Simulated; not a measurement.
# GdP2Ru2 (I4/mmm): reference runs, part 2 of 2

The steps go on from the part before.

### Step 3. Single point, PBE, collinear spin, ferromagnetic start (atoms moved at random, drawn with an rms of 0.05 Å)

The input, input.yaml:

```yaml
crystal:
  lattice:
    - [-2.0202268872, 2.0202268872, 4.8294742622]
    - [2.0202268872, -2.0202268872, 4.8294742622]
    - [2.0202268872, 2.0202268872, -4.8294742622]
  atoms:
    - { symbol: Gd, position: [0.001257, 0.001289, -0.001554], spin: 7.0 }
    - { symbol: Ru, position: [0.746828, 0.237767, 0.493203], spin: 1.0 }
    - { symbol: Ru, position: [0.259513, 0.754106, 0.50927], spin: 1.0 }
    - { symbol: P, position: [0.612429, 0.62002, -0.011727] }
    - { symbol: P, position: [0.372739, 0.380243, 0.006138] }
hamiltonian:
  xc: pbe
  pseudopotentials: { kind: paw }
magnetization:
  spin_polarized: true
kpoints:
  mp_grid: { grid: [9, 9, 9] }
scf:
  occupations: { method: fermi_dirac, width: 0.05 }
output:
  forces: true
  stress: true
  eigenvalues: true
  write_density: true
  write_potential: true
  elf: true
  volumetric_format: npy
```

Potentials or basis: built-in PAW.

On the command line:

```
dft run input.yaml --threads 2 --pin off --max-ram 5120MiB --backend cpu --events-out ev --progress --plain --runs-dir out
```

Standard output:

```text
Warning: RAYON_NUM_THREADS=2 ignored (pool sized by the plan → 2); use --threads N
Engine: dft, aarch64-unknown-linux-gnu
Pseudopotentials: kind: paw
Pseudopotential: Gd, paw, valence charge 18, recommended cutoff 420 eV (normal), Gd.paw
Pseudopotential: Ru, paw, valence charge 16, recommended cutoff 420 eV (normal), Ru.paw
Pseudopotential: P, paw, valence charge 5, recommended cutoff 420 eV (normal), P.paw
Functional definition: PBE
  parameter kappa = 0.804
  parameter beta = 0.06672455060314922
  exchange = pbe_x(kappa = kappa, mu = beta*pi^2/3)
  correlation = pbe_c(beta = beta)
Crystal: 5 atoms, lattice volume = 78.842 Å³
Basis set: ecut = 420 eV, 1573 PW (Γ), exchange–correlation on 80×80×80 points (8 copies of the dense FFT grid, shifted against one another)
Bands: 42, of which v1, the nominal top of the filled ones, is band 30 counted from 1 (29 counted from 0)
Symmetry: 1 space group operations
Space group: P1 (ITA 1), of the structure as read, at distance tolerance 4.3e-5 Å
Magnetic group: BNS 1.1 (UNI 1), of the structure as read, at distance tolerance 4.3e-5 Å
k-points: 365 of 729 (time reversal used)
Non-local potential: Gd, projectors of the file, l = 0: 3, l = 1: 2, l = 2: 2, l = 3: 3
Non-local potential: Ru, projectors of the file, l = 0: 3, l = 1: 2, l = 2: 2, l = 3: 1
Non-local potential: P, projectors of the file, l = 0: 2, l = 1: 2, l = 2: 2
PAW form: soft (Blöchl's): semilocal exchange-correlation on the pseudo side does not see the compensation charge
PAW one-centre angular grid: Gd, 590 points (default); XC on 64 Gauss nodes
PAW one-centre angular grid: Ru, 590 points (default); XC on 64 Gauss nodes
PAW one-centre angular grid: P, 110 points (default); XC on 64 Gauss nodes
Initial density: superposition of atomic densities (chi_scale 0.1, normalization cell, long waves kept (reshape's long-wave potential 0.00 eV rms))
Starting moments: Σ|m| = 9 μB on 3 of 5 sites
Initial wavefunctions: pseudopotential atomic-orbital guess
Functional: x = pbe(κ = 0.804, μ = 0.2195149727645171), c = pbe(β = 0.06672455060314922)
SCF iter   1: F=—  HF=-22612.398244 eV  |F-HF|=—  |Δ(HF+E_count)|=         —  Δρ=9.47e-2 (↑9.47e-2 ↓4.88e-2)  dr2=2.59e1  dr2_m=5.78e-1  M=6.977 μB ∫|m|=7.123 μB  β_m=0.30  ethr=3.10e-3  ⟨swp⟩=6.8  Hψ=120744  notcnv=0
Mixer restart at iter 1: flushing history
preconditioner: auto → Kerker (q_TF=auto, 2.607 Å⁻¹)  [metal: Δε(μ)=0.001 eV  Ē_g=9.461 eV  σ=0.050 eV  W_gap=0.01  n_scr=32 (ndim 8)  ℏωp=27.1 eV  f_vac=0.000  D(μ)=4.07/eV (n_scr^D=32)]
spin=Collinear: Kerker preconditioning applied to the charge; magnetization (m = ρ↑ − ρ↓) channel mixes plain (no charge-response kernel on spin).
SCF iter   2: F=—  HF=-22607.524809 eV  |F-HF|=—  |Δ(HF+E_count)|=    4.87e0  Δρ=5.50e-2 (↑5.50e-2 ↓2.50e-2)  dr2=7.64e0  dr2_m=3.08e-1  M=6.908 μB ∫|m|=7.043 μB  β_m=0.46  ethr=3.10e-3  ⟨swp⟩=3.0  Hψ=67923  notcnv=0  defer=1541
SCF iter   3: F=—  HF=-22605.522622 eV  |F-HF|=—  |Δ(HF+E_count)|=    2.00e0  Δρ=1.56e-2 (↑1.12e-2 ↓1.56e-2)  dr2=2.28e-1  dr2_m=5.83e-2  M=6.826 μB ∫|m|=6.936 μB  β_m=0.56  ethr=3.10e-3  ⟨swp⟩=3.2  Hψ=67436  notcnv=0  defer=1484
SCF iter   4: F=—  HF=-22605.823396 eV  |F-HF|=—  |Δ(HF+E_count)|=   3.01e-1  Δρ=1.12e-2 (↑4.44e-3 ↓1.12e-2)  dr2=1.02e-1  dr2_m=2.32e-2  M=6.852 μB ∫|m|=6.948 μB  β_m=0.78  ethr=3.80e-4  ⟨swp⟩=3.2  Hψ=63779  notcnv=0  defer=1466
SCF iter   5: F=—  HF=-22606.091755 eV  |F-HF|=—  |Δ(HF+E_count)|=   2.68e-1  Δρ=5.60e-3 (↑2.01e-3 ↓5.60e-3)  dr2=3.70e-2  dr2_m=8.34e-3  M=6.912 μB ∫|m|=6.993 μB  β_m=0.89  ethr=1.70e-4  ⟨swp⟩=3.0  Hψ=64473  notcnv=0  defer=1466
SCF iter   6: F=—  HF=-22606.105023 eV  |F-HF|=—  |Δ(HF+E_count)|=   1.33e-2  Δρ=1.49e-3 (↑1.01e-3 ↓1.49e-3)  dr2=2.11e-3  dr2_m=2.44e-4  M=6.974 μB ∫|m|=7.056 μB  β_m=0.88  ethr=6.17e-5  ⟨swp⟩=3.0  Hψ=62751  notcnv=0  defer=1451
SCF iter   7: F=—  HF=-22606.107474 eV  |F-HF|=—  |Δ(HF+E_count)|=   2.45e-3  Δρ=3.01e-4 (↑2.93e-4 ↓3.01e-4)  dr2=2.90e-4  dr2_m=1.11e-5  M=6.964 μB ∫|m|=7.047 μB  β_m=0.94  ethr=3.52e-6  ⟨swp⟩=2.0  Hψ=57887  notcnv=0  defer=1435
SCF iter   8: F=—  HF=-22606.107709 eV  |F-HF|=—  |Δ(HF+E_count)|=   2.35e-4  Δρ=6.75e-5 (↑6.75e-5 ↓5.76e-5)  dr2=1.11e-5  dr2_m=5.16e-7  M=6.960 μB ∫|m|=7.043 μB  β_m=0.97  ethr=4.84e-7  ⟨swp⟩=2.0  Hψ=49025  notcnv=0  defer=1436
SCF iter   9: F=—  HF=-22606.107708 eV  |F-HF|=—  |Δ(HF+E_count)|=   1.17e-6  Δρ=1.66e-5 (↑1.33e-5 ↓1.66e-5)  dr2=1.04e-6  dr2_m=1.62e-8  M=6.960 μB ∫|m|=7.043 μB  β_m=0.99  ethr=1.85e-8  ⟨swp⟩=2.1  Hψ=46087  notcnv=0  defer=1434
SCF iter  10: F=—  HF=-22606.107708 eV  |F-HF|=—  |Δ(HF+E_count)|=   9.49e-9  Δρ=3.70e-6 (↑3.70e-6 ↓3.16e-6)  dr2=4.35e-8  dr2_m=7.35e-10  M=6.960 μB ∫|m|=7.043 μB  β_m=0.99  ethr=1.73e-9  ⟨swp⟩=2.0  Hψ=48863  notcnv=0  defer=1434
SCF iter  11: F=-22606.107708 eV  HF=-22606.107708 eV  |F-HF|=5.77e-8  |Δ(HF+E_count)|=   8.73e-9  Δρ=6.29e-6 (↑1.81e-6 ↓6.29e-6)  dr2=6.31e-8  dr2_m=6.04e-9  M=6.960 μB ∫|m|=7.043 μB  ethr=7.24e-11  ⟨swp⟩=14.1  Hψ=211931  notcnv=0
SCF 1 converged in 11 iterations: F = -22606.107708 eV  dr2 = 6.31e-8
SCF converged after 11 iterations
Magnetization: 6.9602 μB (33.4801 up, 26.5199 down)
Absolute magnetization: 7.0449 μB (∫|ρ↑−ρ↓|, with the PAW one-centre terms)
Spin contamination: 0.0871 ħ² per cell (⟨S²⟩ above its minimum at these occupations)
Per-site moments (μB) at R_I (Å): [(6.910955298347975, 1.2608047944003014), (0.00037011884582476516, 0.9597651742697255), (0.000431941286693687, 0.956294306445716), (-0.010326016086690384, 0.9574617251290393), (-0.010035942571710905, 0.956294306445716)]
Free energy (F): -22606.107708 eV
Harris-Foulkes:  -22606.107708 eV  (|F-HF|=5.77e-8)
Internal energy: -22606.088993 eV  (E = F + TS)
E sigma→0 (E₀):  -22606.098351 eV
Entropy (-TS):   -0.018715 eV (-3.743 meV/atom)
Fermi energy:    17.711762 eV
--- Per-component energies (eV) ---
  E_band       = -120.787878
  E_kinetic    = 1588.312060
  E_local      = -5409.921533  (includes V_loc(G=0)·N_el)
  E_nonlocal   = 1044.030591
  E_hartree    = 2041.943973
  E_xc         = -743.915773
  E_vxc        = -861.894720  (∫ρ·V_xc dr)
  E_paw        = -14511.677758  (= ΣΔE_a)
  E_vpaw       = -565.201938  (= ΣTr[D̂ρ^β])
  E_aug_tail   = -0.000355  (compensation charges beyond the density's cutoff)
  E_ewald      = -6614.860199
  E_smearing   = -0.018715  (= −TS)
  E_closure    = 0.000000  (closes the sum)
  Σ components = -22606.107708   (vs F -22606.107708, Δ=0.00e0)
--- Forces (eV/Å), atoms counted from 1 ---
  atom   1  Gd     0.03826134    -0.05974455    -0.27287410
  atom   2  Ru     0.58410979     0.15710275     0.10841050
  atom   3  Ru    -0.20843346    -0.65596135    -0.05892485
  atom   4  P     -0.12178490     0.52507322     0.37825041
  atom   5  P     -0.29215360     0.03353500    -0.15486508
  max |Σ_I F_I| component: 5.07e-6 eV/Å
--- Stress (GPa, compression-positive) ---
        2.145496       0.132950      -0.200990
        0.132950       2.126746      -0.732244
       -0.200990      -0.732244       1.267379
  P = ⅓ Tr σ = 1.8465 GPa (18.465 kbar)
--- Band table (eV; the first three rows and the last of 730) ---
  k-point 0 ↑: bands = ["-55.0061", "-54.9484", "-27.1637", "-25.2669", "-25.2312", "-24.9984", "-24.9758", "-24.9436", "-24.9058", "-4.6465", "-4.6315", "-4.6278", "4.1091", "6.9099", "10.0809", "11.9635", "12.0442", "13.0400", "13.3450", "13.3742", "13.3746", "13.3938", "13.4173", "13.5241", "13.5327", "13.8455", "14.2052", "14.2704", "15.7621", "16.3030", "16.6187", "16.6717", "16.7031", "17.3021", "18.8269", "19.2238", "19.3341", "20.2347", "20.2605", "20.9477", "23.3780", "23.5712"]
  k-point 1 ↑: bands = ["-55.0028", "-54.9517", "-27.1628", "-25.2591", "-25.2086", "-25.0071", "-24.9902", "-24.9462", "-24.9147", "-4.6543", "-4.6449", "-4.6416", "4.2868", "6.9533", "10.2910", "11.6535", "12.1275", "13.2028", "13.2778", "13.3148", "13.3757", "13.3805", "13.4255", "13.5018", "13.5677", "13.6034", "13.9157", "14.7425", "15.7651", "16.0110", "16.4838", "16.5336", "16.7030", "17.1004", "18.2823", "18.8609", "19.7791", "20.5705", "20.6939", "22.1836", "22.3158", "23.2488"]
  k-point 2 ↑: bands = ["-54.9942", "-54.9601", "-27.1604", "-25.2682", "-25.1364", "-25.0823", "-24.9793", "-24.9428", "-24.9258", "-4.7038", "-4.6801", "-4.6364", "4.6821", "7.0591", "10.6007", "11.3896", "12.4531", "12.7520", "13.1111", "13.3469", "13.3802", "13.3948", "13.4307", "13.4424", "13.4774", "13.6918", "13.8528", "15.1494", "15.4211", "15.7364", "16.1934", "16.2325", "16.3568", "16.8716", "17.8867", "19.0294", "20.7121", "20.9530", "21.2806", "21.4797", "22.2642", "22.9152"]
  k-point 364 ↓: bands = ["-54.9875", "-54.9650", "-25.2696", "-25.1560", "-25.0579", "-24.9781", "-24.9604", "-24.9196", "-24.1119", "-2.6051", "-2.5011", "-2.4634", "4.9926", "6.9615", "10.9265", "11.7041", "12.2912", "12.8567", "13.2501", "13.9790", "14.7597", "15.1278", "15.3843", "15.8895", "16.2276", "16.4656", "17.4166", "18.3398", "18.4903", "18.5684", "18.5927", "18.6142", "18.6187", "18.7084", "18.7378", "19.2045", "20.2329", "21.4252", "22.2375", "22.3228", "22.7782", "23.3305"]
```

It took 8.1 min on 2 threads of Arm Neoverse N1, shared host; peak memory 1.7 GiB.

What came out:

| Item | Value |
| --- | --- |
| Free energy | -22606.1077 eV |
| Pressure | 1.8 GPa |
| Largest force | 0.691 eV/Å |
| Band gap on the k mesh | none (metal or under the smearing width) |
| Net moment | 6.96 μB per cell |
| Absolute moment | 7.04 μB per cell |
| Site moments | Gd +6.91; Ru +0.00; P -0.01 μB |

Forces in eV/Å, atoms in the order of the input:
```
Gd   0.038 -0.060 -0.273
Ru   0.584  0.157  0.108
Ru  -0.208 -0.656 -0.059
P   -0.122  0.525  0.378
P   -0.292  0.034 -0.155
```

Stress tensor (GPa, compression positive):
```
 2.15  0.13 -0.20
 0.13  2.13 -0.73
-0.20 -0.73  1.27
```

Caveat: spin-orbit coupling is left out, which moves the levels of the heavy elements; a cell with one magnetic atom can't hold antiferromagnetic order, which such compounds often take; without U or exact exchange the f levels are misplaced, which can close gaps and shift moments and volumes. The state reached can hang on the start; a lower one may exist.
